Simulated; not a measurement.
Fixed-spin-moment curve of CrO3

CrO3 is taken in the coordinates of a database entry, unrelaxed (space group Ama2), 8 atoms in the cell. Forces or pressure are large there, so the entry is far from the computed equilibrium and may be faulty or of a sample under other conditions. Source: COD entry 2106443, which need not be the ambient phase.

```xyz
8
Lattice="5.7430 0.0000 0.0000 0.0000 4.2785 2.3945 0.0000 -4.2785 2.3945" Properties=species:S:1:pos:R:3 pbc="T T T"
O     1.4358   -0.9224    0.8218
O     4.3072    0.9224    0.8218
O     0.0000    0.0000    1.8395
O     2.8715    0.0000    1.8395
O     1.4358   -2.2907    1.7983
O     4.3072    2.2907    1.7983
Cr    1.4358   -0.8280    2.3945
Cr    4.3072    0.8280    2.3945
```

Site labels below count the atoms in this order, from 1.

Theory: DFT, PBE, PAW, plane waves, scalar-relativistic.

```
Plane-wave cutoff : 420 eV
k-point mesh      : 4×5×5 (Γ-centred)
Occupations       : Gaussian smearing, 0.1 eV
```

The total moment includes the space between the atomic spheres.

A semilocal functional without U tends to delocalise d and f electrons, and can give a metal where the real compound is an insulator.

For a metal this mesh leaves errors of several meV/atom.

The total moment of the cell is held fixed (separate Fermi levels for the two spins), shared at the start among the Cr atoms with one sign; no search for lower states follows. Energies are free energies per cell above the lowest run, the runs with a free moment included. Each row is one local solution, which need not be the lowest state at that M. The run at M = 0 starts without moments and gives the spin-unpolarised solution; a state with cancelling moments wasn't tried, and may lie lower.

The run at M = 2.30 μB took 26 s on 2 threads of Intel(R) Xeon(R) Platinum 8259CL CPU @ 2.50GHz (Skylake/Cascade Lake) (shared host), peak memory 0.51 GiB.

```
fixed M (μB/cell)  F − F(lowest) (meV/cell)  moments of O1 O2 Cr7 Cr8 (μB)  absolute moment (μB)
             0.00                      1015            0.00 0.00 0.00 0.00                  0.00
             0.58                       537          -0.45 -0.45 0.77 0.77                  4.00
             1.15                         ?                              ?                     ?
             1.73                       455          -0.21 -0.21 0.95 0.95                  3.93
             2.30                         ?                              ?                     ?
             2.88                       267            0.13 0.13 1.00 1.00                  3.95
             3.46                       138            0.30 0.30 1.00 1.00                  4.32
             4.03                         7            0.44 0.44 1.00 1.00                  4.54
             4.61                       167            0.54 0.54 1.04 1.04                  4.86
```

At M = 0.58, 1.15, 1.73, 2.30 μB the absolute moment far exceeds M, as opposite spins partly cancel within or between atoms, so the M = 0 row needn't join the others.

(1) Fill in the row for M = 1.15 μB.

(2) Fill in the row for M = 2.30 μB.

Results:

(1) 510 meV; moments O1 -0.34, O2 -0.34, Cr7 0.88, Cr8 0.88 μB; absolute moment 4.07 μB.

(2) 374 meV; moments O1 -0.05, O2 -0.05, Cr7 0.99, Cr8 0.99 μB; absolute moment 3.70 μB.

With the constraint released: “parallel moments scaled by 0.1, free total moment [Cr7 0.30, Cr8 0.30 μB]” ends at 4.00 μB, 0 meV; “parallel moments, free total moment [Cr7 3.00, Cr8 3.00 μB]” ends at 4.00 μB, 0 meV. No free run was started from opposed moments.
